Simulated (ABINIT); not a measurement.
A calculation with ABINIT 10.8.3 (patched build) of Ca (native input, structure from a POSCAR):

run.abi

```
pp_dirpath "./"
pseudos "Ca.GGA_PBE-JTH.xml"

structure "poscar:POSCAR"
natom 4
chkprim 0
chksymtnons 0
tolsym 1.0e-6

ecut 19.0
pawecutdg 38.0
pawxcdev 0

kptopt 1
ngkpt 5 5 4
nshiftk 1
shiftk 0.0 0.0 0.0

ixc 11

nband 24
occopt 3
tsmear 0.05 eV

nstep 100
tolvrs 1.0e-9

iomode 3
prtwf 0
prteig 0
prtebands 0
enunit 1
prtvol 2
prtden 1
prtvha 1
prtvclmb 1
prtpot 1
```

File POSCAR:

```
Ca
1.0
    3.4629657000     -3.6694915100      0.0000000000
    3.4629657000      3.6694915100      0.0000000000
    0.0000000000      0.0000000000      7.0091196500
Ca
4
Direct
    0.6617894600      0.3382105400      0.3034858900  Ca
    0.3382105400      0.6617894600      0.6965141100  Ca
    0.8382105400      0.1617894600      0.8034858900  Ca
    0.1617894600      0.8382105400      0.1965141100  Ca
```

Potentials or basis: JTH PAW PBE v2.0.

The run is started by

```bash
$ abinit run.abi > log 2>&1
```

This isn't the form of Ca at room conditions, which is fcc.

Task: Write the same calculation in another form: ASE script, structure from a POSCAR.

Result: As run:

run.py

```python
import json, os
import numpy as np
from ase.units import GPa
from ase.calculators.abinit import Abinit, AbinitProfile
from ase.io import read

atoms = read('POSCAR')

profile = AbinitProfile(command='abinit', pp_paths=[os.path.abspath('pseudos')])
params = dict(
    pps='pawxml', xc='PBE',
    chksymtnons=0,
    tolsym=1e-06,
    ecut=517.0163,
    pawecutdg=1034.0327,
    pawxcdev=0,
    kptopt=1,
    ngkpt=[5, 5, 4],
    nshiftk=1,
    shiftk=[0.0, 0.0, 0.0],
    ixc=11,
    nband=24,
    occopt=3,
    tsmear=0.05,
    nstep=100,
    tolvrs=1e-09,
    prtwf=0,
    prtden=0,
)

atoms.calc = Abinit(profile=profile, directory='run', **params)
energy = atoms.get_potential_energy()
forces = atoms.get_forces()
stress = atoms.get_stress()
print(f'energy {energy:.6f} eV')
print('forces (eV/A)')
print(np.round(forces, 5))
print('stress (GPa, Voigt, tension positive)', np.round(stress / GPa, 4))
json.dump(dict(energy=energy, forces=forces.tolist(), stress=stress.tolist(), cell=atoms.cell.tolist(), frac=atoms.get_scaled_positions(wrap=False).tolist()), open('results.json', 'w'))
```

Contents of POSCAR:

```
Ca
1.0
    3.4629657000     -3.6694915100      0.0000000000
    3.4629657000      3.6694915100      0.0000000000
    0.0000000000      0.0000000000      7.0091196500
Ca
4
Direct
    0.6617894600      0.3382105400      0.3034858900
    0.3382105400      0.6617894600      0.6965141100
    0.8382105400      0.1617894600      0.8034858900
    0.1617894600      0.8382105400      0.1965141100
```

Potentials or basis: JTH PAW PBE v2.0.

The run is started by

```bash
$ python run.py
```

Both were run:

|  | native input, structure from a POSCAR | ASE script, structure from a POSCAR |
| --- | --- | --- |
| Pressure | -0.3 GPa | -0.3 GPa |
| Largest force | 0.035 eV/Å | 0.035 eV/Å |
| Band gap on the k mesh | none (metal or under the smearing width) | none (metal or under the smearing width) |
| Valence electrons inside the program's atomic spheres | Ca 7.39 (radii [1.0129] Å) | Ca 7.39 (radii [1.0129] Å) |

Keys that steer only the numerical path or the files written may differ.

Run times: two timed runs behind this (PBE single point; inputs of 4 atoms) needed 1.8 min of wall time each, on one thread of Arm Neoverse V1. The hosts were shared, so the times are rough.
